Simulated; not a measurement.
# IrAl: changing the dispersion correction

The cell as given:

```cif
data_structure
_symmetry_space_group_name_H-M 'Pm-3m'
_symmetry_Int_Tables_number 221
_cell_length_a 2.9946
_cell_length_b 2.9946
_cell_length_c 2.9946
_cell_angle_alpha 90.000
_cell_angle_beta 90.000
_cell_angle_gamma 90.000
_cell_volume 26.85
loop_
_atom_site_label
_atom_site_type_symbol
_atom_site_symmetry_multiplicity
_atom_site_Wyckoff_symbol
_atom_site_fract_x
_atom_site_fract_y
_atom_site_fract_z
_atom_site_occupancy
Ir1 Ir 1 b 0.50000 0.50000 0.50000 1
Al1 Al 1 a 0.00000 0.00000 0.00000 1
```

The cell comes from a database or a generator and needn't be the stable form of this composition.

Kept alike: task relaxation of cell and atoms; functional BLYP; k mesh 9 × 9 × 9; occupations fermi-dirac, width 0.05 eV; no spin polarisation. Program: an electronic-structure code, all-electron LAPW, scalar-relativistic. The mesh is that of the run's cell of 2 atoms. No spin-orbit coupling.

| dispersion correction | volume (Å³/atom) |
| --- | --- |
| D3(BJ) | 13.203 |
| D4 | 13.287 |
| none | 14.200 |

The relaxations keep at least the cell's symmetry (Pm-3m). For a metal such a mesh leaves the last digits unconverged. Relaxations stop with a little pressure left, so the last digits of a volume or edge aren't settled.

Problem. What does the dispersion correction change here?

Solution. The volume runs from 13.203 (D3(BJ)) to 14.200 Å³/atom (none). Against no correction: D3(BJ) -7.0 %; D4 -6.4 %. Dispersion terms mostly attract and so lower the volume; the schemes' coefficients and damping set how far.

Wall times with 2 atoms in the input: BLYP+D4 cell relaxation, 22 s; BLYP+D3(BJ) cell relaxation, 24 s; BLYP cell relaxation, 27 s. They ran on one thread of Arm Neoverse V2. Launch command: `dft run input.yaml --threads 1 --pin off --max-ram 3072MiB --backend cpu --events-out ev --progress --plain --runs-dir out`. Each time covers all that its run computed. The hosts were shared, so the times are rough. The program was a development build.
